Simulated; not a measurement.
**AgB2: under pressure**

An exercise on one series of results from a longer session: the logs are not shown, and one member is left open.

Method: DFT PBE, scalar-relativistic, plane waves, PAW.

2 further runs of the same task are left out: 2 set aside as unsound or not needed.

## Starting point

It takes space group P6/mmm (No. 191, hexagonal). The conventional cell has a = 3.022 Å, b = 3.022 Å, c = 4.057 Å, α = 90.00°, β = 90.00°, γ = 120.00°. Ag (site symmetry 6/mmm) has 12 B at 2.68 Å and 6 Ag at 3.02 Å in its first shell of neighbours. B (site symmetry -6m2) has 3 B at 1.74 Å in its first shell of neighbours.

As a file:

```cif
data_structure
_symmetry_space_group_name_H-M 'P6/mmm'
_symmetry_Int_Tables_number 191
_cell_length_a 3.0224
_cell_length_b 3.0224
_cell_length_c 4.0573
_cell_angle_alpha 90.000
_cell_angle_beta 90.000
_cell_angle_gamma 120.000
_cell_volume 32.10
loop_
_atom_site_label
_atom_site_type_symbol
_atom_site_symmetry_multiplicity
_atom_site_Wyckoff_symbol
_atom_site_fract_x
_atom_site_fract_y
_atom_site_fract_z
_atom_site_occupancy
Ag1 Ag 1 a 0.00000 0.00000 0.00000 1
B1 B 2 d 0.33333 0.66667 0.50000 1
```

It is the result of an earlier relaxation at this level (volume 10.70 Å³/atom; gap on the mesh: none (metal)).

Set-up of the first run:

The input, input.yaml:

```yaml
crystal:
  lattice:
    - [3.0509194382, 0.0, 0.0]
    - [-1.5254597191, 2.6421737383, 0.0]
    - [0.0, 0.0, 4.0956006562]
  atoms:
    - { symbol: Ag, position: [0.0, 0.0, 0.0] }
    - { symbol: B, position: [0.3333333333, 0.6666666667, 0.5] }
    - { symbol: B, position: [0.6666666667, 0.3333333333, 0.5] }
basis:
  ecutwfc: 420
kpoints:
  mp_grid: { grid: [18, 18, 10] }
hamiltonian:
  xc: pbe
scf:
  occupations: { method: gaussian, width: 0.1 }
output:
  forces: true
  stress: true
  eigenvalues: true
relax:
  adjacent_minimum: "off"
  f_tol: 0.008
  max_steps: 50
  cell: { stress_tol: 0.08, p_target: -3.0 }
```

Command:

```sh
dft run input.yaml --threads 1 --pin off --max-ram 2560MiB --backend cpu --events-out ev --progress --plain --runs-dir out
```

Steps of the session up to this table: Relaxing at -3 GPa; Relaxing at 3 GPa; 8 GPa; Target pressure 15 GPa; 30 GPa; Relaxing at 60 GPa.

One of the session's tables, all rows but one given; the rest of the session is left out.

Lengths are those of the vectors of the cell that was run:

```
P (GPa)  V (Å³/atom)  a (Å)  b (Å)  c (Å)  ΔH (eV/atom)
     -3        10.95  3.037  3.037  4.110        -0.203
      0        10.70  3.022  3.022  4.057         0.000
      3        10.48  3.008  3.008  4.013         0.198
      8            ?      ?      ?      ?             ?
     15         9.81  2.961  2.961  3.874         0.956
     30         9.20  2.916  2.916  3.749         1.845
     60         8.39  2.845  2.845  3.588         3.486
```

Q: Estimate the row for P (GPa) = 8 from the others.

Worked estimate for «V (Å³/atom)». A straight line through the neighbours (3, 10.48) and (15, 9.81) gives 10.48 + (9.81 − 10.48) × (8 − 3) / (15 − 3) = 10.20; a parabola fitted to 4 rows on both sides gives 10.18.

The run gave: V (Å³/atom): 10.17; a (Å): 2.987; b (Å): 2.987; c (Å): 3.949; ΔH (eV/atom): 0.520. In «V (Å³/atom)» the line misses by +0.03 and the parabola by +0.01.

ΔH is E + PV over the energy at zero pressure; a, b and c are the vectors of the computed cell. 

Time and hardware: 7 timed runs behind this (inputs of 3 atoms) took 28 to 51 s of wall time each (median 32 s), on one thread of Arm Neoverse V1 or Intel Xeon at 2.5 GHz (Skylake/Cascade Lake). Of these: PBE cell relaxation, 48 s. The hosts were shared with other jobs. The program was a development build.
